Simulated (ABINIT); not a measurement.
Something may be wrong with this ABINIT 10.8.3 (patched build) calculation of LaAg.

File run.abi:

```
# Datasets
ndtset 2

# Pseudopotentials
pp_dirpath "./"
pseudos "La.GGA_PBE-JTH.xml, Ag.GGA_PBE-JTH.xml"

# Structure
acell 3.8094793584 3.8094793584 3.8094793584 Angstrom
rprim
     1.0000000000     0.0000000000     0.0000000000
     0.0000000000     1.0000000000     0.0000000000
     0.0000000000     0.0000000000     1.0000000000
ntypat 2
znucl 57 47
natom 2
typat 1 2
chkprim 0
chksymtnons 0
tolsym 1.0e-6
xred
            1/2            1/2            1/2
            0.0            0.0            0.0

# Plane-wave basis
ecut 15.0
pawecutdg 30.0
pawxcdev 0

# k points
ngkpt 2 2 2
nshiftk 1
shiftk 0.0 0.0 0.0

# Exchange and correlation
ixc -116133

# Bands and occupations
nband 40
occopt 7
tsmear 0.00499791

# Spin
nspinor 2
nspden 1
pawspnorb 1

# SCF cycle
nstep 75

# Output
prteig 0
prtebands 0
prtwf 0
prtden 0
prtpot 0

# Dataset 1: ground state
kptopt1 4
tolvrs1 1.0e-11
prtwf1 1
tolwfr1 1.0e-14
nbdbuf1 4
nline1 6

# Dataset 2: response at q = 0 to atomic displacements
rfphon2 1
rfatpol2 1 2
rfdir2 1 1 1
getwfk2 1
kptopt2 3
nqpt2 1
qpt2 0.0 0.0 0.0
tolvrs2 1.0e-8
```

mrgddb.in

```
merged_DDB
LaAg
2
runo_DS1_DDB
runo_DS2_DDB
```

File anaddb.abi:

```
ddb_filepath "merged_DDB"
output_file "anaddb.abo"
outdata_prefix "ana"
asr 1
chneut 0
dipdip 0
dieflag 0
enunit 0
eivec 1
nph1l 1
qph1l 0.0 0.0 0.0 1.0
```

Potentials or basis: JTH PAW PBE v2.0.

Launch:

```bash
$ abinit run.abi > log 2>&1
$ mrgddb < mrgddb.in > mrgddb.log 2>&1
$ anaddb anaddb.abi > anaddb.log 2>&1
```

run.abo:

```text
.Version 10.8.3 of ABINIT
 DATASET    1 : space group P4 3 2 (#207); Bravais cP (primitive cubic)
================================================================================
 Values of the parameters that define the memory need for DATASET  1.
     intxc =       0    ionmov =       0      iscf =      17    lmnmax =      32
     lnmax =       8     mgfft =      27  mpssoang =       4    mqgrid =    3001
     natom =       2  nloc_mem =       2    nspden =       1   nspinor =       2
    nsppol =       1      nsym =      24    n1xccc =       1    ntypat =       2
    occopt =       7   xclevel =       2
       mpw =        1064          nfft =       19683          nkpt =           4
 PAW method is used; the additional fine FFT grid is defined by:
   mgfftf=        36    nfftf =     46656
================================================================================
================================================================================

 DATASET    2 : space group P4 3 2 (#207); Bravais cP (primitive cubic)
[... 475 lines left out ...]

== END DATASET(S) ==============================================================
================================================================================

 -outvars: echo values of variables after computation  --------
            acell      7.1988726697E+00  7.1988726697E+00  7.1988726697E+00 Bohr
           etotal1    -7.0306851283E+01
           etotal2     1.7110610915E+00
            fcart1    -0.0000000000E+00 -0.0000000000E+00 -0.0000000000E+00
                      -0.0000000000E+00 -0.0000000000E+00 -0.0000000000E+00
            fcart2     0.0000000000E+00  0.0000000000E+00  0.0000000000E+00
                       0.0000000000E+00  0.0000000000E+00  0.0000000000E+00
           strten1     2.1631507557E-04  2.1631507557E-04  2.1631507557E-04
                       0.0000000000E+00  0.0000000000E+00  0.0000000000E+00
           strten2     0.0000000000E+00  0.0000000000E+00  0.0000000000E+00
                       0.0000000000E+00  0.0000000000E+00  0.0000000000E+00
           xangst      1.9047396792E+00  1.9047396792E+00  1.9047396792E+00
                       0.0000000000E+00  0.0000000000E+00  0.0000000000E+00
             xred      5.0000000000E-01  5.0000000000E-01  5.0000000000E-01
                       0.0000000000E+00  0.0000000000E+00  0.0000000000E+00
 Calculation completed.
```

**Question.** How did it end, and where is the flaw?

**Answer.** Self-consistency was reached. The input holds a flaw that was put in on purpose: k mesh far too coarse (ngkpt = 2 × 2 × 2; nshiftk = 1; shiftk = [0.0, 0.0, 0.0]). The program doesn't stop on it, so the numbers can't be trusted though the run ends normally.

Run time: a run of the PBEsol phonon run with spin-orbit coupling behind this needed 2 min (wall time) on one thread of Arm Neoverse V1. The host was shared with other jobs.
